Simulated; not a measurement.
Least gap on mesh and path from r2SCAN to PBEsol

Kohn-Sham band structure along a path of special k points, counted from the Fermi level; b1 is the highest level under it at the first point, a1 the next above; plane waves with PAW datasets, Gamma-centred k mesh. The results are calculated, by an electronic-structure code.

Settings of every row: dispersion none; spin none; occupations gaussian; smearing width 0.02 eV; points per segment 14; every nth row 3; spin channel both.

Limits: no spin-orbit coupling, which shifts gaps with heavier elements (GaAs, InP, BaAlSiH, HgF, BiClO); cells from prototypes or lists of computed structures, which needn't be the stable phases (GaAs, InP, BaAlSiH, CaC2, S, SrO).

Limits of some rows: odd k mesh can miss points on the zone edge (SrO).

Each row is one system, at the same atoms, with functional r2SCAN and with PBEsol. The wave cutoff is 500 eV in the first and 420 eV in the second. The rows are a selection: systems with far-off first values are left out.

| row | formula | space group | atoms in the cell | V (Å³/atom) | k mesh | r2SCAN (eV) | PBEsol (eV) |
| --- | --- | --- | --- | --- | --- | --- | --- |
| 1 | GaAs | P6_3mc (186) | 4 | 23.69 | 12x12x6 | 0.648 | 0.110 |
| 2 | InP | P6_3mc (186) | 4 | 26.45 | 12x12x6 | 0.940 | 0.407 |
| 3 | BaAlSiH | P3m1 (156) | 4 | 21.16 | 6x6x6 | 0.948 | 0.677 |
| 4 | CaC2 | I4/mmm (139) | 3 | 16.12 | 10x10x10 | 1.684 | ? |
| 5 | HgF | I4/mmm (139) | 4 | 19.23 | 10x10x10 | 1.981 | 1.697 |
| 6 | SrC2 | I4/mmm (139) | 3 | 19.28 | 10x10x10 | 2.013 | 1.576 |
| 7 | S | P3_221 (154) | 9 | 23.42 | 6x6x6 | 2.093 | 1.752 |
| 8 | BiClO | P4/nmm (129) | 6 | 20.67 | 6x6x4 | 3.026 | 2.510 |
| 9 | SrO | P6_3/mmc (194) | 4 | 17.29 | 9x9x4 | 3.516 | 2.826 |

Question: what least gap on mesh and path should CaC2 (row 4) have with PBEsol?

Worked estimate. Take the shift, the second value less the first: -0.538, -0.533, -0.271, -0.284, -0.437, -0.341, -0.516, -0.690 eV in the shown rows, -0.4512 eV in the mean. Its slope on the first value, -0.0555, is under 2.5 standard errors, so the mean serves, with a standard deviation of 0.146 eV. The shift is -0.451 eV, which gives 1.684 − 0.451 = 1.233 eV.

The calculation gave 1.243 eV, a shift of -0.441. The estimate is 0.010 eV too low, within two standard deviations; taking the first value unchanged would miss by 0.441 eV.

Wall time of the runs with 3 to 9 atoms in the input: PBEsol single point (9 runs), 29 s to 2.9 min each; r2SCAN single point (9 runs), 47 s to 3.7 min each. They ran on 1 to 2 threads of various Arm Neoverse and Intel Xeon processors (where recorded). Launch command of the longest: `dft run input.yaml --threads 1 --pin off --max-ram 2560MiB --backend cpu --events-out ev --progress --plain --runs-dir out`. Each time covers all that its run computed. Some hosts were shared, and the program was a development build.
